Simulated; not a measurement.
**BaO under changes of volume**

One of the cells (21.008 Å³/atom); the others are scaled copies at fixed shape and fractional positions:

```
Ba O
1.0
     3.81863    0.00000    0.00000
    -1.90932    3.30703    0.00000
     0.00000    0.00000    6.65420
Ba O
2 2
Cartesian
  1.9093 1.1023 4.9906
  0.0000 2.2047 1.6635
  0.0000 0.0000 0.0000
  0.0000 0.0000 3.3271
```

The cell comes from a database or a generator and needn't be the stable form of this composition.

```yaml
Program: an electronic-structure code
Functional: PBEsol
Potentials_or_basis: built-in PAW
Cutoff: "420 eV (not typed: the program's choice for these potentials)"
k_mesh: 8 × 8 × 4
Occupations: fermi-dirac, width 0.05 eV
Spin: no spin polarisation
```

```tsv
volume (Å³/atom)	energy over the lowest point (meV/atom)	pressure (GPa)	gap on the mesh (eV)
19.747	0.00	0.5	2.44
20.168	0.82	-1.1	2.45
20.588	5.60	-2.5	2.44
21.008	13.85	-3.8	2.43
21.428	25.18	-4.9	2.42
21.848	39.28	-5.9	2.41
22.268	?	?	?
```

What does the run at 22.268 Å³/atom give?

Energy over the lowest point 55.85 meV/atom; pressure -6.7 GPa; gap on the mesh 2.40 eV.

Worked out: A Birch-Murnaghan fit of order 3 (a polynomial in V^(-2/3)) to the other rows has its minimum at 19.87 Å³/atom with B0 = V·E''(V) = 77 GPa and B' = 4.7 at fixed shape and positions, which overstates the stiffness. It gives 55.80 meV/atom at 22.268 Å³/atom, against the run's 55.85, and -dE/dV = -6.7 GPa, against -6.7. 

Energies are extrapolated to zero smearing.

Caveats: spin-orbit coupling is left out, which moves the levels of the heavy elements; the PAW data sets come from PBE, with cores solved anew for the run's functional, which leaves a small shift of forces and pressure.

A mesh can miss the band edges.

Run times: 7 timed runs behind this (PBEsol single point; inputs of 4 atoms) needed 2 to 2.6 s of wall time each (median 2.1 s), on one thread of Intel Xeon at 2.3 GHz. Launch command: `dft run input.yaml --threads 1 --pin off --max-ram 3584MiB --backend cpu --events-out ev --progress --plain --runs-dir out`. The hosts were shared, and the program was a development build.
